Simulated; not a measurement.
Input and command of a calculation (plane waves; scalar-relativistic PAW potentials unless the input names others):

```yaml
crystal:
  lattice:
    - [5.0891507616, 0.0, 0.0]
    - [0.0, 10.4798201472, 0.0]
    - [0.0, 0.0, 3.1467401562]
  atoms:
    - { symbol: Al, position: [0.4317423466, 0.3295573566, 0.5] }
    - { symbol: Al, position: [0.5682576534, 0.6704426434, 0.5] }
    - { symbol: Al, position: [0.9317423466, 0.1704426434, 0.0] }
    - { symbol: Al, position: [0.0682576534, 0.8295573566, 0.0] }
    - { symbol: O, position: [0.7545470293, 0.2269610254, 0.5] }
    - { symbol: O, position: [0.0, 0.0, 0.0] }
    - { symbol: O, position: [0.7454529707, 0.7269610254, 0.0] }
    - { symbol: O, position: [0.2545470293, 0.2730389746, 0.0] }
    - { symbol: O, position: [0.2454529707, 0.7730389746, 0.5] }
    - { symbol: O, position: [0.5, 0.5, 0.5] }
basis:
  ecutwfc: 420
kpoints:
  mp_grid: { grid: [1, 1, 1] }
hamiltonian:
  xc: pbe
scf:
  occupations: { method: gaussian, width: 0.05 }
  max_iter: 50
output:
  forces: true
  eigenvalues: true
  stress: true
```

```bash
dft run input.yaml --threads 2 --pin off --max-ram 5120MiB --backend cpu --events-out ev --progress --plain --runs-dir out
```

Abridged log:
```
Pseudopotentials: kind: paw
Pseudopotential: Al, paw, valence charge 3, recommended cutoff 420 eV (normal)
Pseudopotential: O, paw, valence charge 6, recommended cutoff 420 eV (normal)
Functional definition: PBE
Crystal: 10 atoms, lattice volume = 167.826 Å³
Basis set: ecut = 420 eV, 3277 PW (Γ), exchange–correlation on 72×144×48 points (8 copies of the dense FFT grid, shifted against one another)
Bands: 34, of which v1, the nominal top of the filled ones, is band 24 counted from 1 (23 counted from 0)
Symmetry: 8 space group operations
Space group: Pnnm (ITA 58), of the structure as read, at distance tolerance 5.5e-5 Å
k-points: 1
Initial density: superposition of atomic densities (neutral atoms: chi_scale 0, normalization atom), corrected by the library's trained network
Initial wavefunctions: pseudopotential atomic-orbital guess
Functional: x = pbe(κ = 0.804, μ = 0.21951497), c = pbe(β = 0.06672455)
SCF iter   1: F=—  HF=-5559.159668 eV  |F-HF|=—  |Δ(HF+E_count)|=         —  Δρ=3.83e-2  dr2=1.19e0  ethr=1.77e-3  ⟨swp⟩=7.0  Hψ=161  notcnv=0  defer=2
SCF iter   2: F=—  HF=-5558.957766 eV  |F-HF|=—  |Δ(HF+E_count)|=   2.02e-1  Δρ=1.89e-2  dr2=1.90e-1  ethr=1.77e-3  ⟨swp⟩=2.0  Hψ=65  notcnv=0  defer=4
SCF iter   3: F=—  HF=-5558.981758 eV  |F-HF|=—  |Δ(HF+E_count)|=   2.40e-2  Δρ=8.15e-3  dr2=4.72e-2  ethr=3.96e-4  ⟨swp⟩=3.0  Hψ=52  notcnv=0
automatic band count: iteration 3 solves 30 bands in place of 34: the levels show a gap, and the empty bands left out lie too high to hold charge; the band table lists the bands solved (type scf.n_extra_bands for more)
SCF iter   4: F=—  HF=-5559.001758 eV  |F-HF|=—  |Δ(HF+E_count)|=   2.00e-2  Δρ=9.26e-4  dr2=1.43e-3  ethr=9.84e-5  ⟨swp⟩=4.0  Hψ=61  notcnv=0
SCF iter   5: F=—  HF=-5559.002514 eV  |F-HF|=—  |Δ(HF+E_count)|=   7.56e-4  Δρ=8.52e-4  dr2=1.01e-3  ethr=2.98e-6  ⟨swp⟩=3.0  Hψ=56  notcnv=0
SCF iter   6: F=—  HF=-5559.002285 eV  |F-HF|=—  |Δ(HF+E_count)|=   2.29e-4  Δρ=1.15e-4  dr2=3.20e-5  ethr=2.09e-6  ⟨swp⟩=2.0  Hψ=50  notcnv=0
SCF iter   7: F=—  HF=-5559.002617 eV  |F-HF|=—  |Δ(HF+E_count)|=   3.32e-4  Δρ=2.78e-5  dr2=3.35e-6  ethr=6.66e-8  ⟨swp⟩=2.0  Hψ=54  notcnv=0
SCF iter   8: F=-5559.002614 eV  HF=-5559.002614 eV  |F-HF|=9.18e-8  |Δ(HF+E_count)|=   2.70e-6  Δρ=6.42e-6  dr2=7.87e-8  ethr=2.08e-10  ⟨swp⟩=6.0  Hψ=164  notcnv=0
SCF 1 converged in 8 iterations: F = -5559.002614 eV  dr2 = 7.87e-8
SCF converged after 8 iterations
Free energy (F): -5559.002614 eV
Harris-Foulkes:  -5559.002614 eV  (|F-HF|=9.18e-8)
Internal energy: -5559.002614 eV  (E = F + TS)
E sigma→0 (E₀):  -5559.002614 eV
Fermi energy:    3.142686 eV
--- Forces (eV/Å), atoms counted from 1 ---
  atom   1  Al    -0.39956210     0.49868485     0.00000000
  atom   2  Al     0.39956210    -0.49868485     0.00000000
  atom   3  Al    -0.39956210    -0.49868485     0.00000000
  atom   4  Al     0.39956210     0.49868485     0.00000000
  atom   5  O      0.96353796    -1.24230072     0.00000000
  atom   6  O      0.00000000     0.00000000     0.00000000
  atom   7  O     -0.96353796    -1.24230072     0.00000000
  atom   8  O      0.96353796     1.24230072     0.00000000
  atom   9  O     -0.96353796     1.24230072     0.00000000
  atom  10  O      0.00000000     0.00000000     0.00000000
--- Stress (GPa, compression-positive) ---
      -13.732807       0.000000       0.000000
        0.000000     -26.451943       0.000000
        0.000000       0.000000      -5.164319
  P = ⅓ Tr σ = -15.1164 GPa (-151.164 kbar)
```

Question: What is wrong with this input?

Answer: The fault is one k-point for a small cell (kpoints.mp_grid.grid: [6, 4, 8] → [1, 1, 1], the first being the value of the sound run). Setting it back cures it. The run converged all the same, with an energy at zero smearing 770 meV/atom above the reference's, pressure -15.12 GPa, largest force 1.572 eV/Å, gap on the mesh 1.54 eV, so convergence alone doesn't show that an input is right. A reference run from the same start on usual settings converged with pressure -18.71 GPa, largest force 1.049 eV/Å, gap on the mesh 1.94 eV.

The run took 3.2 s on 2 threads of Intel(R) Xeon(R) Processor @ 2.50GHz (Skylake/Cascade Lake), on a shared host, peak memory 0.32 GiB.